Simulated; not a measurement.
## Nb on a Hf site in HfSiO4, calculated

All numbers are calculated (PBEsol, collinear spin where a state has unpaired electrons to hold, no spin-orbit coupling; PAW set soft_2, 420 eV, k-mesh 2×2×2), not measured.

The relaxed host crystal (Kohn–Sham gap 5.37 eV over the whole zone):

```yaml
crystal:
  lattice:
    - [-3.29101, 3.29101, 2.98307]
    - [3.29101, -3.29101, 2.98307]
    - [3.29101, 3.29101, -2.98307]
  atoms:
    - { symbol: Hf, position: [0.00000, 0.00000, 0.00000] }
    - { symbol: Hf, position: [0.75000, 0.25000, 0.50000] }
    - { symbol: Si, position: [0.25000, 0.75000, 0.50000] }
    - { symbol: Si, position: [0.50000, 0.50000, 0.00000] }
    - { symbol: O, position: [0.13333, 0.31813, 0.81521] }
    - { symbol: O, position: [0.06813, 0.75292, 0.68479] }
    - { symbol: O, position: [0.06813, 0.38333, 0.31521] }
    - { symbol: O, position: [0.50292, 0.31813, 0.18479] }
    - { symbol: O, position: [0.68187, 0.49708, 0.81521] }
    - { symbol: O, position: [0.61667, 0.93187, 0.68479] }
    - { symbol: O, position: [0.24708, 0.93187, 0.31521] }
    - { symbol: O, position: [0.68187, 0.86667, 0.18479] }
```

Supercell of 36 atoms, rows of the matrix [[-1,0,-1],[0,-1,-1],[-1,-1,1]] times the cell vectors; Nb on a Hf site at (0.000, 0.000, 0.000) in fractions of the cell above. Atoms are relaxed at the host's cell; charged cells sit in a uniform background. The cell loses 1 of its 6 Hf, so this is a heavily doped crystal.

Distances from the Nb atom (Å), by shell of the perfect crystal:

```
shell  perfect crystal  charge +1  charge 0
  4 O             2.11       2.08      2.12
  4 O             2.25       2.17      2.21
 2 Si             2.98       2.97      2.97
```

```json
{"charge": "+1", "moment of the cell (μB)": "0.00", "moment on Nb (μB)": "0.00", "gap of the cell on the mesh (eV)": "2.78", "carriers": "none in the bands"}
{"charge": "0", "moment of the cell (μB)": "1.00", "moment on Nb (μB)": "0.52", "gap of the cell on the mesh (eV)": "0.79", "carriers": "none in the bands"}
```

On this mesh the host's own supercell has a gap of 5.38 eV.

Formation energy of the neutral defect: 3.95 eV, taking atoms from and to the elements' standard states (no corrections for gases), so it belongs to those chemical potentials alone.

Charge-transition levels, with point-charge and potential-alignment terms: (+1/0) lies 2.96 eV above the valence band top. Lowest charge for a Fermi level at the valence band top: +1, at mid gap: +1, at the conduction band bottom: 0 (among the charges +1, 0). With the Fermi level at the valence band top the state +1 costs 0.99 eV, and 3.68 eV with the Fermi level at mid gap, which lies 2.69 eV above the valence band top; atoms are taken from and to the elements' standard states.

Caveats: semilocal functionals make gaps too small, which shifts levels too; small supercell, so energies and levels can be off by tenths of an eV; the atoms kept the symmetry of the start, so a distorted state could lie lower.

Cost: 6 of the runs behind this took 7.7 s to 1.7 min of wall time each (median 23 s), on 8 threads of Arm Neoverse V1. Of these: PBEsol single point (36 atoms), 7.7 s; PBEsol cell relaxation (12 atoms), 23 s; PBEsol relaxation (2 runs, 36 atoms), 23 to 50 s each; PBEsol phonon run, 1.7 min. Launch command: `dft run input.yaml --threads 8 --pin off --max-ram 16384MiB --backend cpu --events-out ev --progress --plain --runs-dir out`. Each time covers all that its run computed. The machines were shared, so the times are rough. The program was a development build.
